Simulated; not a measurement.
Runs of the program on MgO2. The structure is cubic, space group Pa-3 (No. 205). Conventional cell: a = 4.829 Å, b = 4.829 Å, c = 4.829 Å, α = 90.00°, β = 90.00°, γ = 90.00°. Around Mg (site symmetry -3) lie 6 O at 2.07 Å. Around O (site symmetry 3) lie 1 O at 1.50 Å. The cell is a database's computed one.

```csv
level,cutoff (eV),gap on the mesh (eV),pressure (GPa),relaxed volume (Å³/atom)
BLYP,420,(b),0.0,9.96
r2SCAN,500,4.71,0.0,9.41
revPBE,420,3.84,0.0,10.06
LDA,420,4.13,0.0,9.07
RPBE,420,3.82,0.0,(a)
PBEsol,420,3.97,0.0,9.45
```

Alike in all rows: task relaxation of cell and atoms; potentials or basis built-in PAW; no spin polarisation; cell relaxed; k mesh 6 × 6 × 6; smearing fermi-dirac 0.05 eV.

Estimate the missing entries.

(a) 10.14; (b) 3.76.

Caveats: the plane-wave basis is chosen anew once the cell has moved, so the energies of steps on either side of that aren't comparable; the PAW data sets come from PBE, with cores solved anew for the run's functional, which leaves a small shift of forces and pressure.

A k mesh can miss the band edges.

Runs at the PBE level aren't shown here.

Run times: 6 timed runs behind this (inputs of 12 atoms) needed 8.7 to 11 s of wall time each (median 9.9 s), on 4 threads of Intel Xeon 6975P-C (Granite Rapids). Among them: r2SCAN cell relaxation, 8.7 s; BLYP cell relaxation, 11 s. Each time covers all that its run computed. The hosts were shared, and the program was a development build.
